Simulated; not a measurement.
A relaxation computed with an electronic-structure code, from input to last step.

```yaml
crystal:
  lattice:
    - [3.6559672437, 0.0, 0.0]
    - [0.0, 3.6559672437, 0.0]
    - [0.0, 0.0, 8.0500237411]
  atoms:
    - { symbol: Hf, position: [0.0, 0.5, 0.2749318568] }
    - { symbol: Hf, position: [0.5, 0.0, 0.7250681432] }
    - { symbol: Ge, position: [0.0, 0.0, 0.0] }
    - { symbol: Ge, position: [0.5, 0.5, 0.0] }
    - { symbol: S, position: [0.0, 0.5, 0.6190685677] }
    - { symbol: S, position: [0.5, 0.0, 0.3809314323] }
basis:
  ecutwfc: 420
kpoints:
  mp_grid: { grid: [10, 10, 6] }
hamiltonian:
  xc: pbesol
scf:
  occupations: { method: gaussian, width: 0.1 }
output:
  forces: true
  stress: true
  eigenvalues: true
  write_density: true
  write_potential: true
  elf: true
  volumetric_format: npy
relax:
  adjacent_minimum: "off"
  f_tol: 0.01
  max_steps: 30
  cell: { stress_tol: 0.1, fix: [volume] }
```

```bash
dft run input.yaml --threads 1 --pin off --max-ram 2560MiB --backend cpu --events-out ev --progress --plain --runs-dir out
```

Theory: DFT PBEsol, scalar-relativistic, plane waves, PAW.

The volume is held at 1.06 times that of the relaxed cell.

Of 4 frames 3 are shown, positions in Å and forces in eV/Å; the SCF threshold varies from step to step. Steps run on the plane waves of an earlier cell, with a Pulay correction in the pressure. The basis is chosen afresh for the last frame, the zero of the energies, and at times for earlier ones too; energy and pressure can step there, also at an unchanged geometry. Where two frames share a geometry here, they differ by under 2 meV/atom and 0.3 GPa. The mark taken_back stands on steps that the optimiser undid.

```xyz
6
Lattice="3.6560 0.0000 0.0000 0.0000 3.6560 0.0000 0.0000 0.0000 8.0500" Properties=species:S:1:pos:R:3:forces:R:3 pbc="T T T" step=1 free_energy_over_end_meV_per_atom=0.04 pressure_GPa=-7.01
Hf    0.0000    1.8280    2.2132    0.0000    0.0000   -0.0423
Hf    1.8280    0.0000    5.8368    0.0000    0.0000    0.0423
Ge    0.0000    0.0000    0.0000    0.0000    0.0000    0.0000
Ge    1.8280    1.8280    0.0000    0.0000    0.0000    0.0000
S     0.0000    1.8280    4.9835    0.0000    0.0000    0.0209
S     1.8280    0.0000    3.0665    0.0000    0.0000   -0.0209
6
Lattice="3.6595 0.0000 0.0000 0.0000 3.6595 0.0000 0.0000 0.0000 8.0343" Properties=species:S:1:pos:R:3:forces:R:3 pbc="T T T" step=2 free_energy_over_end_meV_per_atom=0.13 pressure_GPa=-6.94 taken_back
Hf    0.0000    1.8298    2.2011    0.0000    0.0000    0.0476
Hf    1.8298    0.0000    5.8332    0.0000    0.0000   -0.0476
Ge    0.0000    0.0000    0.0000    0.0000    0.0000    0.0000
Ge    1.8298    1.8298    0.0000    0.0000    0.0000    0.0000
S     0.0000    1.8298    4.9833    0.0000    0.0000   -0.0495
S     1.8298    0.0000    3.0510    0.0000    0.0000    0.0495
6
Lattice="3.6569 0.0000 0.0000 0.0000 3.6569 0.0000 0.0000 0.0000 8.0457" Properties=species:S:1:pos:R:3:forces:R:3 pbc="T T T" step=4 free_energy_over_end_meV_per_atom=0.00 pressure_GPa=-6.99
Hf    0.0000    1.8285    2.2084    0.0000    0.0000   -0.0014
Hf    1.8285    0.0000    5.8373    0.0000    0.0000    0.0014
Ge    0.0000    0.0000    0.0000    0.0000    0.0000    0.0000
Ge    1.8285    1.8285    0.0000    0.0000    0.0000    0.0000
S     0.0000    1.8285    4.9838    0.0000    0.0000    0.0018
S     1.8285    0.0000    3.0620    0.0000    0.0000   -0.0018
```

The run took 3.2 min on 1 thread of Arm Neoverse V1, with other jobs on the host, peak memory 0.65 GiB.

Spin–orbit coupling is left out, which can shift energies with elements as heavy as these.